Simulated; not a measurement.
## Coordination and Mo-95 quadrupole coupling in AlMo₄S₈

Cell: a Materials Project structure (computed, not necessarily an observed phase), atoms as given.

Space group R3m:H (No. 160); a = 6.9796, c = 16.8325 Å, γ = 120.00°.

```csv
site,Wyckoff,site symmetry,x,y,z
Al,3a,3m,0.0000,0.0000,0.9976
Mo2,9b,.m,0.7241,0.8620,0.4627
Mo3,3a,3m,0.0000,0.0000,0.5951
S6,3a,3m,0.0000,0.0000,0.3648
S7,9b,.m,0.8203,0.1797,0.5395
S9,9b,.m,0.1533,0.3066,0.7067
S10,3a,3m,0.0000,0.0000,0.8616
```

One atom of each set is listed; the run and its k-mesh use a cell of 13 atoms with edges of 6.91, 6.91, 6.91 Å.

All values are calculated (DFT, PBE, plane waves and PAW (field gradients read without the response of the frozen cores, which leaves them typically 4 to 6 % off), scalar-relativistic, 420 eV cutoff, Γ-centred 6×6×6 k-points, Fermi–Dirac smearing 0.05 eV), not measured.

Q(Mo-95) = -22.00 mb.

Task: Order the Mo environments from the weakest to the strongest quadrupole coupling.
A. Mo3: 6 S at 2.37–2.64 Å; also 3 Mo at 2.78 Å
B. Mo2: 6 S at 2.34–2.63 Å; also 3 Mo at 2.78–2.89 Å

Result: B (0.491 MHz, η = 0.66), A (1.15 MHz, η = 0.00).

An axis of threefold or higher order runs through Mo3, so V_zz lies along it and η is zero.

With no gap above 0.1 eV, as in a metal, the gradients can converge slowly in k. Without spin–orbit coupling (the program notes it for Mo) the gradients can shift by some per cent, and by up to a factor of two, as the program warns.

Cost: the run behind this (13 atoms in its input) took 19 s of wall time on one thread of AMD EPYC 9R45 (Zen 5), with a peak memory of 0.71 GiB. The command was `dft run input.yaml --threads 1 --pin off --max-ram 3072MiB --backend cpu --events-out ev --progress --plain --runs-dir out`. The host was shared, and the program was a development build.
